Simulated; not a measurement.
# Two states of KCrO2

```xyz
8
Lattice="1.5143 0.8743 5.9335 -3.0286 1.7486 11.8669 0.0000 -1.7486 5.9335" Properties=species:S:1:pos:R:3 pbc="T T T"
K     0.0000    0.0000    0.0000
K    -1.5143    0.8743    5.9335
O     0.0000    0.0000    3.9891
O    -1.5143    0.8743    9.9225
O     0.0000    0.0000   13.8113
O    -1.5143    0.8743   19.7448
Cr    0.0000    0.0000    8.9002
Cr   -1.5143    0.8743   14.8336
```

Single point with r2SCAN, with U_eff = 4.42 eV on Cr d (atomic projectors). Cutoff 500 eV, PAW datasets, 7×4×7 (shifted by 0, 0.5, 0 steps) k mesh, fermi-dirac filling (width 0.1 eV).

State A: Cr7 up, Cr8 down (collinear spin). State B: Cr7 up, Cr8 up (collinear spin).

Question: Compare the two self-consistent states.

Answer: State B is lower by 2.7 meV an atom at zero smearing.

| state | free energy (meV/atom) | largest moment in a small sphere (μB) | net moment (μB/cell) | gap on mesh (eV) | pressure (GPa) | largest force (eV/Å) |
| --- | --- | --- | --- | --- | --- | --- |
| A | 2.7 | 2.55 | 0.00 | 3.76 | 6.3 | 0.31 |
| B | 0.0 | 2.58 | 6.00 | 3.35 | 6.6 | 0.24 |

Origin: a database entry at a rescaled volume. Caveats: an odd or shifted mesh can miss the band edges, so this level's true gap may be smaller.

Cost: of two timed runs behind this (inputs of 8 atoms), the shorter took 2.4 min of wall time and the longer 4.9 min, on one thread (processor not recorded). The program was a development build.
